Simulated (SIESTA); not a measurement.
# SnS under changes of volume

One of the cells (24.192 Å³/atom); the others are scaled copies at fixed shape and fractional positions:

```
Sn S
1.0
    11.20000    0.00000    0.00000
     0.00000    3.98700    0.00000
     0.00000    0.00000    4.33400
Sn S
4 4
Direct
  0.88060 0.75000 0.88020
  0.61940 0.25000 0.38020
  0.38060 0.75000 0.61980
  0.11940 0.25000 0.11980
  0.14920 0.75000 0.52070
  0.35080 0.25000 0.02070
  0.64920 0.75000 0.97930
  0.85080 0.25000 0.47930
```

| Quantity | Value |
| --- | --- |
| Program | SIESTA 5.4.2 |
| Functional | PBE |
| Potentials or basis | PseudoDojo 0.4 standard (PBE files) |
| Basis | SZP (energy shift 0.05 Ry) |
| Grid cutoff | 500 Ry |
| Energy shift | 0.05 Ry |
| k mesh | 3 × 7 × 6 |
| Occupations | fermi-dirac, width 0.05 eV |
| Spin | no spin polarisation |

```csv
volume (Å³/atom),energy over the lowest point (meV/atom),pressure (GPa),gap on the mesh (eV),largest force (eV/Å)
22.740,0.00,-5.0,0.75,1.164
23.224,?,?,?,?
23.708,43.36,-9.2,0.86,0.892
24.192,73.89,-11.0,0.88,0.762
24.675,109.74,-12.7,0.91,0.642
25.159,150.47,-14.2,0.93,0.529
25.643,195.62,-15.6,0.95,0.417
```

What does the run at 23.224 Å³/atom give?

Energy over the lowest point 18.52 meV/atom; pressure -7.2 GPa; gap on the mesh 0.81 eV; largest force 1.023 eV/Å.

Worked out: A Birch-Murnaghan fit of order 3 (a polynomial in V^(-2/3)) to the other rows has no minimum within the range. It gives 18.52 meV/atom at 23.224 Å³/atom, against the run's 18.52, and -dE/dV = -7.2 GPa, against -7.2. A parabola through the other rows of the gap, of slope 2.32 eV per unit of ln V there, gives 0.81 eV, against the run's 0.81.

Energies are extrapolated to zero smearing.

Caveats: spin-orbit coupling is left out, which moves the levels of the heavy elements; an odd mesh through Γ misses points on the zone boundary, where band edges often lie; the basis of atomic orbitals isn't converged, which shifts pressures, moduli and gaps; forces of over 1 eV/Å show positions far from the minimum, so gaps and moduli don't describe the material at rest (some runs).

Timing: 7 timed runs behind this (PBE single point; inputs of 8 atoms) took 20 to 23 s of wall time each (median 21 s), on one thread of Intel Xeon Platinum 8488C (Sapphire Rapids). Launch command of the longest: `siesta < SnS.fdf > SnS.out 2>&1`. The hosts were shared, so the times are rough.
